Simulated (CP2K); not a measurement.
## HfS2 under changes of volume

One of the cells (23.157 Å³/atom); the others are scaled copies at fixed shape and fractional positions:

```
CELL_PARAMETERS angstrom
3.63966 0.00000 0.00000
-1.81983 3.15204 0.00000
0.00000 0.00000 6.05556
ATOMIC_POSITIONS crystal
Hf 0.00000 0.00000 0.00000
S 0.33333 0.66667 0.23605
S 0.66667 0.33333 0.76395
```

The cell is a database's computed one.

```yaml
Program: CP2K 2026.2
Functional: PBE
Potentials_or_basis: POTENTIAL_UZH Hf GTH-PBE-q12, S GTH-PBE-q6; TZVP-MOLOPT-PBE-GTH basis
Density_cutoff: 6123 eV
k_mesh: 8 × 8 × 5
Occupations: fermi-dirac, width 0.05 eV
Spin: no spin polarisation
```

```csv
volume (Å³/atom),energy over the lowest point (meV/atom),pressure (GPa),gap on the mesh (eV),largest force (eV/Å)
21.768,?,?,?,?
22.231,16.48,5.1,1.23,0.643
22.694,5.18,2.8,1.25,0.372
23.157,0.00,0.8,1.27,0.119
23.620,0.39,-1.0,1.29,0.116
24.084,5.83,-2.7,1.30,0.335
24.547,15.84,-4.2,1.31,0.539
```

Question: What does the run at 21.768 Å³/atom give?

Answer: Energy over the lowest point 34.58 meV/atom; pressure 7.5 GPa; gap on the mesh 1.21 eV; largest force 0.935 eV/Å.

Worked out: A Birch-Murnaghan fit of order 3 (a polynomial in V^(-2/3)) to the other rows has its minimum at 23.35 Å³/atom with B0 = V·E''(V) = 93 GPa and B' = 3.9 at fixed shape and positions, which overstates the stiffness. It gives 34.55 meV/atom at 21.768 Å³/atom, against the run's 34.58, and -dE/dV = 7.5 GPa, against 7.5. A straight line through the other rows of the gap, of slope 0.823 eV per unit of ln V, extrapolates to 1.22 eV, against the run's 1.21.

Energies are extrapolated to zero smearing.

Caveats: spin-orbit coupling is left out, which moves the levels of the heavy elements; an odd mesh through Γ misses points on the zone boundary, where band edges often lie; this functional lacks dispersion, which binds the layers, so the pressure and a relaxed spacing across them are unreliable; the basis of atomic orbitals isn't converged, which shifts pressures, moduli and gaps.

Cost: 7 timed runs behind this (PBE single point; inputs of 3 atoms) took 21 to 24 s of wall time each (median 22 s), on one thread of Arm Neoverse V2. Launch command: `OMP_NUM_THREADS=1 cp2k.psmp -i hfs2_eos.inp -o hfs2_eos.out`. The hosts were shared, so the times are rough.
